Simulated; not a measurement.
## BaH₂Cl₂O — electric field gradients

The cell is a Materials Project structure (computed, not necessarily an observed phase), atoms as given.

```yaml
crystal:
  lattice:
    - [11.13673, 0.00000, 0.00000]
    - [0.00000, 4.65137, 0.00000]
    - [0.00000, 0.00000, 9.09294]
  atoms:
    - { symbol: Ba, position: [0.68711, 0.25000, 0.39348] }
    - { symbol: Ba, position: [0.18711, 0.25000, 0.10652] }
    - { symbol: Ba, position: [0.31289, 0.75000, 0.60652] }
    - { symbol: Ba, position: [0.81289, 0.75000, 0.89348] }
    - { symbol: H, position: [0.90180, 0.75000, 0.33558] }
    - { symbol: H, position: [0.40180, 0.75000, 0.16442] }
    - { symbol: H, position: [0.09820, 0.25000, 0.66442] }
    - { symbol: H, position: [0.59820, 0.25000, 0.83558] }
    - { symbol: H, position: [0.86929, 0.75000, 0.49950] }
    - { symbol: H, position: [0.36929, 0.75000, 0.00050] }
    - { symbol: H, position: [0.13071, 0.25000, 0.50050] }
    - { symbol: H, position: [0.63071, 0.25000, 0.99950] }
    - { symbol: Cl, position: [0.60207, 0.75000, 0.62269] }
    - { symbol: Cl, position: [0.10207, 0.75000, 0.87731] }
    - { symbol: Cl, position: [0.39793, 0.25000, 0.37731] }
    - { symbol: Cl, position: [0.89793, 0.25000, 0.12269] }
    - { symbol: Cl, position: [0.61837, 0.75000, 0.16289] }
    - { symbol: Cl, position: [0.11837, 0.75000, 0.33711] }
    - { symbol: Cl, position: [0.38163, 0.25000, 0.83711] }
    - { symbol: Cl, position: [0.88163, 0.25000, 0.66289] }
    - { symbol: O, position: [0.83236, 0.75000, 0.40166] }
    - { symbol: O, position: [0.33236, 0.75000, 0.09834] }
    - { symbol: O, position: [0.16764, 0.25000, 0.59834] }
    - { symbol: O, position: [0.66764, 0.25000, 0.90166] }
```

Sites (sets of like atoms) are named by element and the number of their first atom in this list.

Method: Kohn–Sham DFT, PBE, plane waves and PAW, scalar-relativistic, 420 eV cutoff, Γ-centred 2×5×3 k-points, Fermi–Dirac smearing 0.02 eV.

V_zz is the principal component of the electric field gradient with the largest magnitude, η = (V_xx − V_yy)/V_zz and C_Q = eQV_zz/h.

¹³⁷Ba: I = 3/2, Q = 236.0 mb; ²H: I = 1, Q = 2.858 mb; 37Cl: I = 3/2, Q = -63.93 mb; ¹⁷O: I = 5/2, Q = -25.58 mb. Nuclear quadrupole moments: year-2017 set (Pyykkö).

```json
{"site": "Ba", "atoms (order as listed)": "1, 2, 3, 4", "first shell": "2 O at 2.83 Å, 7 Cl at 3.22–3.40 Å", "V_zz (10²¹ V/m²)": "-6.02", "η": "0.90", "C_Q (MHz)": "-34.3"}
{"site": "H5", "atoms (order as listed)": "5, 6, 7, 8", "first shell": "1 O at 0.98 Å", "V_zz (10²¹ V/m²)": "3.80", "η": "0.10", "C_Q (MHz)": "0.263"}
{"site": "H9", "atoms (order as listed)": "9, 10, 11, 12", "first shell": "1 O at 0.98 Å", "V_zz (10²¹ V/m²)": "3.89", "η": "0.12", "C_Q (MHz)": "0.269"}
{"site": "Cl13", "atoms (order as listed)": "13, 14, 15, 16", "first shell": "4 Ba at 3.22–3.40 Å", "V_zz (10²¹ V/m²)": "1.03", "η": "0.24", "C_Q (MHz)": "-1.60"}
{"site": "Cl17", "atoms (order as listed)": "17, 18, 19, 20", "first shell": "1 H at 2.41 Å; also 3 Ba at 3.22–3.27 Å", "V_zz (10²¹ V/m²)": "-1.85", "η": "0.43", "C_Q (MHz)": "2.85"}
{"site": "O", "atoms (order as listed)": "21, 22, 23, 24", "first shell": "2 H at 0.98 Å, angle 103°; also 2 Ba at 2.83 Å", "V_zz (10²¹ V/m²)": "-13.99", "η": "0.81", "C_Q (MHz)": "8.65"}
```

At H5 and H9 V_zz points along its bond to O (within 3°) in each case.

The largest force is 0.3 eV/Å, so the atoms aren't at the calculated equilibrium and relaxing them would move these values. Without spin–orbit coupling (the program notes it for Ba) the gradients can shift by some per cent, and by up to a factor of two, as the program warns. The lattice is static: at room temperature water may turn and average the couplings of its hydrogen.

Hardware: 1 thread of Arm Neoverse V2 (aarch64; 8 cores open to the job, memory cap 2.5 GiB, no GPU), a shared host with a load of 0.1 a core. Wall time 46 s, CPU time 46 s, peak memory 0.88 GiB.
